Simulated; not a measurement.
TiNi:

```
CELL_PARAMETERS angstrom
2.79989 0.00000 0.00000
-0.00131 4.17109 0.00000
-0.45186 -0.00906 4.64906
ATOMIC_POSITIONS crystal
Ni 0.02096 0.24946 0.17805
Ni 0.97904 0.75054 0.82195
Ti 0.56461 0.74955 0.28832
Ti 0.43539 0.25045 0.71168
```

The cell is a database's computed one.

* Program: an electronic-structure code
* Task: relaxation of cell and atoms
* Functional: PBE
* Potentials or basis: built-in PAW
* Cutoff: 420 eV (not typed: the program's choice for these potentials)
* k mesh: 10 × 7 × 6
* Occupations: fermi-dirac, width 0.05 eV
* Spin: collinear spin, ferromagnetic start
* Starting moments: [1.0, 1.0, 1.0, 1.0] μB

At the start: volume 13.57 Å³/atom.

Q: Where does the relaxation end?

A: It ends after 14 steps and the volume is 13.84 Å³/atom (+2.0 %); space group P2_1/m (No. 11, to 0.05 Å); moment 0.00 μB per cell.

The path:
| step | energy change (eV) | largest force (eV/Å) | volume (Å³) |
| --- | --- | --- | --- |
| 1 | 0.0000 | 0.1614 | 54.29 |
| 2 | -0.0060 | 0.0871 | 54.66 |
| 3 | -0.0112 | 0.0689 | 54.79 |
| 4 | -0.0332 | 0.1246 | 55.18 |
| 5 | -0.0382 | 0.0273 | 55.25 |
| 6 | -0.0385 | 0.0089 | 55.21 |
| 7 | -0.0385 | 0.0015 | 55.25 |
| 8 | -0.0415 | 0.0013 | 55.25 |
| 9 | -0.0424 | 0.0055 | 55.35 |
| 10 | -0.0430 | 0.0215 | 55.41 |
| 11 | -0.0434 | 0.0278 | 55.29 |
| 12 | -0.0437 | 0.0032 | 55.36 |
| 13 | -0.0437 | 0.0006 | 55.37 |
| 14 | -0.0438 | 0.0007 | 55.37 |

Final structure:
```yaml
crystal:
  lattice:
    - [2.92384, 0.00059, -0.24285]
    - [-0.00050, 4.02211, 0.00373]
    - [-0.87511, -0.00480, 4.78109]
  atoms:
    - { symbol: Ni, position: [0.07590, 0.25000, 0.17000] }
    - { symbol: Ni, position: [0.92410, 0.75000, 0.83000] }
    - { symbol: Ti, position: [0.63117, 0.75000, 0.28591] }
    - { symbol: Ti, position: [0.36883, 0.25000, 0.71409] }
```

Caveat: the plane-wave basis is chosen anew once the cell has moved, so the energies of steps on either side of that aren't comparable; the starting moments weren't kept.

Timing: the PBE cell relaxation behind this (4 atoms in its input) needed 8.3 min (wall time) on 2 threads of Arm Neoverse V2, with a peak memory of 0.87 GiB. The command was `dft run input.yaml --threads 2 --pin off --max-ram 5632MiB --backend cpu --events-out ev --progress --plain --runs-dir out`. The host was shared, so the time is rough. The program was a development build.
